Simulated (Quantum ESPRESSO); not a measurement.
**CuO (Tenorite) under changes of volume**

One of the cells (10.163 Å³/atom); the others are scaled copies at fixed shape and fractional positions:

```
CELL_PARAMETERS angstrom
2.34465 -1.71340 0.00000
2.34465 1.71340 0.00000
-0.86055 0.00000 5.05944
ATOMIC_POSITIONS crystal
Cu 0.49680 0.00320 0.50000
Cu 0.00320 0.49680 0.00000
O 0.40560 0.57140 0.75370
O 0.57140 0.40560 0.25370
```

| Property | Result |
| --- | --- |
| Program | Quantum ESPRESSO 7.5 |
| Functional | PBEsol |
| Potentials or basis | GBRV 1.5 PBEsol |
| Cutoff | 762 eV |
| Density cutoff | 6095 eV |
| k mesh | 10 × 10 × 5 |
| Occupations | fermi-dirac, width 0.05 eV |
| Spin | no spin polarisation |

| volume (Å³/atom) | energy over the lowest point (meV/atom) | pressure (GPa) |
| --- | --- | --- |
| 9.553 | 16.22 | 10.5 |
| 9.756 | ? | ? |
| 9.959 | 0.16 | 1.6 |
| 10.163 | 0.00 | -2.2 |
| 10.366 | 4.34 | -5.6 |
| 10.569 | 12.68 | -8.5 |
| 10.772 | 24.60 | -11.1 |

What does the run at 9.756 Å³/atom give?

Energy over the lowest point 5.37 meV/atom; pressure 5.8 GPa.

Worked out: A Birch-Murnaghan fit of order 3 (a polynomial in V^(-2/3)) to the other rows has its minimum at 10.07 Å³/atom with B0 = V·E''(V) = 185 GPa and B' = 4.7 at fixed shape and positions, which overstates the stiffness. It gives 5.37 meV/atom at 9.756 Å³/atom, against the run's 5.37, and -dE/dV = 6.3 GPa, against 5.8.

Energies are extrapolated to zero smearing.

Caveats: the run has no spin polarisation.

Run times: 7 timed runs behind this (PBEsol single point; inputs of 4 atoms) needed 60 to 91 s of wall time each (median 80 s), on 2 MPI ranks of Arm Neoverse V2. Launch command: `OMP_NUM_THREADS=1 mpirun -n 2 pw.x -nk 2 -in pw.in > pw.out`. The hosts were shared, so the times are rough.
